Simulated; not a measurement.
MnSe: the effect of functional

The system is MnSe.

```
Se Mn
1.0
     0.00000    2.94829    2.94829
     2.94829    0.00000    2.94829
     2.94829    2.94829    0.00000
Se Mn
1 1
Direct
  0.75000 0.75000 0.75000
  0.00000 0.00000 0.00000
```

The cell isn't the ideal one: volume scaled by 1.04.

Alike in all runs:

```yaml
Program: an electronic-structure code
Task: single point
Potentials_or_basis: all-electron LAPW, scalar-relativistic
Cutoff: 276 eV (chosen from the basis error)
Basis_error_allowed: 0.001 eV/atom
k_mesh: 8 × 8 × 8
Occupations: fermi-dirac, width 0.05 eV
Spin: collinear spin, ferromagnetic start
Starting_moments: "[0.0, 4.0] μB"
```

```tsv
functional	gap on the mesh (eV)	pressure (GPa)	moment (μB)
LDA	none	-4.5	4.87
PBEsol	none	-1.9	4.94
r2SCAN	?	?	?
```

Q: What does the run with functional r2SCAN give?

A: gap on the mesh 0.76 eV; pressure 0.8 GPa; moment 5.00 μB.

Caveats: a cell with one magnetic atom can't hold antiferromagnetic order, which such compounds often take; semilocal functionals often make such compounds metallic where correlation or magnetic order opens a gap, which also shifts bond lengths (some runs).

A k mesh can miss the band edges.

A gap of «none» marks a metal or a gap under the smearing width.

Wall times with 2 atoms in the input: PBEsol single point, 13 s; LDA single point, 17 s; r2SCAN single point, 24 s. They ran on 2 threads of Intel Xeon Platinum 8488C (Sapphire Rapids). Each time covers all that its run computed. The hosts were shared with other jobs. The program was a development build.
